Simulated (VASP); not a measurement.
TaF3, 4 atoms in the cell. It takes space group Pm-3m (No. 221, cubic). Conventional cell: a = 3.901 Å, b = 3.901 Å, c = 3.901 Å, α = 90.00°, β = 90.00°, γ = 90.00°. Ta (site symmetry m-3m) is surrounded by 6 F at 1.95 Å. Around F (site symmetry 4/mmm) lie 2 Ta at 1.95 Å. 

```yaml
Program: VASP 6.6.1
Task: relaxation of cell and atoms
Functional: SCAN
Potentials_or_basis: VASP PAW PBE potentials, release 64 (Ta_pv, F)
Cutoff: 600 eV
k_mesh: 5 × 5 × 5
Occupations: fermi-dirac, width 0.05 eV
Spin: no spin polarisation
Further_INCAR_settings: ALGO = Normal; EDIFF = 1e-06; IBRION = 2; EDIFFG = -0.005; NSW = 60; ISIF = 3
```

Potentials or basis: VASP PAW PBE potentials, release 64 (Ta_pv, F).

Run with:

```console
$ cat potpaw_PBE.64/Ta_pv/POTCAR potpaw_PBE.64/F/POTCAR > POTCAR
$ mpirun -np 1 vasp_std > vasp.out
```

Hardware: 1 thread of AMD EPYC 9R45 (Zen 5) (shared host).

Task: How long does it take, and how much memory?

Result: It took 4.9 min on 1 thread of AMD EPYC 9R45 (Zen 5), with other jobs on the host, peak memory 0.16 GiB. Counts: scf iterations 101, k points 10, ion steps 19.
